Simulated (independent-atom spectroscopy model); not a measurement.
## KYb₂F₇: electron backscattering and penetration

Material: KYb₂F₇, density 5.402 g/cm³ (from a cell in the Crystallography Open Database). Simulated by single-scattering Monte Carlo in a thick homogeneous target (6000 tracks per energy, so values carry statistical noise): Dirac partial-wave elastic cross sections of free atoms and continuous slowing down by the Joy-Luo formula, without straggling or secondary electrons. Tracks are followed down to 3 % of the beam energy or 100 eV, whichever is larger.

Beam tilt 30° from the normal.

| beam (keV) | backscatter coefficient | mean exit energy / beam energy | depth holding 99 % of tracks (nm) | median deposition depth (nm) | radius holding 90 % of exits (nm) |
| --- | --- | --- | --- | --- | --- |
| 5 | 0.38 | 0.72 | 200 | 56 | 110 |
| 10 | 0.40 | 0.73 | 580 | 160 | 310 |
| 50 | 0.43 | 0.75 | 7700 | 2200 | 4400 |

Run: 1.1 s of CPU time on 1 thread of Intel(R) Xeon(R) Processor @ 2.60GHz (shared host), peak memory 0.87 GiB.
